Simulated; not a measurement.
A run of the program is set up as follows.

File input.yaml:

```yaml
crystal:
  lattice:
    - [3.8414080139, 0.0, 0.0]
    - [0.0, 3.86271575, 0.0]
    - [-1.8189421445, 0.0, 6.7901177969]
  atoms:
    - { symbol: Ta, position: [0.35046927, 0.0, 0.20868547] }
    - { symbol: Ta, position: [0.64953073, 0.0, 0.79131453] }
    - { symbol: O, position: [0.5, 0.0, 0.5] }
    - { symbol: O, position: [0.81023943, 0.0, 0.12937875] }
    - { symbol: O, position: [0.18976057, 0.0, 0.87062125] }
    - { symbol: O, position: [0.3378757, 0.5, 0.20167071] }
    - { symbol: O, position: [0.6621243, 0.5, 0.79832929] }
hamiltonian:
  xc: pbe
  pseudopotentials: { kind: paw }
kpoints:
  mp_grid: { grid: [5, 5, 3] }
scf:
  occupations: { method: fermi_dirac, width: 0.05 }
output:
  forces: true
  stress: true
  eigenvalues: true
relax:
  f_tol: 0.01
  max_steps: 40
```

Potentials or basis: built-in PAW.

The run is started by

```console
$ dft run input.yaml --threads 4 --pin off --max-ram 11264MiB --backend cpu --events-out ev --progress --plain --runs-dir out
```

What does it give for the energy gained by relaxing?

7.3 meV/atom.

Predict the band gap on the k mesh.

2.41 eV, indirect (least direct gap 3.10 eV).

Step by step:
```
step  energy change (eV)  largest force (eV/Å)
   1              0.0000                1.2928
   2             -0.0479                0.1538
   3             -0.0494                0.0673
   4             -0.0499                0.0533
   5             -0.0504                0.0421
   6             -0.0507                0.0231
   7             -0.0509                0.0014
   8             -0.0509                0.0014
```

Caveat: odd divisions of the mesh miss points on the zone boundary, where band edges often lie, so the gap on the mesh can be too wide; spin-orbit coupling is left out, which moves the levels of the heavy elements. A k mesh can miss the band edges.

A run of the PBE relaxation behind this (7 atoms in its input) took 8 s (wall time) on 4 threads of Arm Neoverse V2, with a peak memory of 0.44 GiB. The host was shared, so the time is rough. The program was a development build.
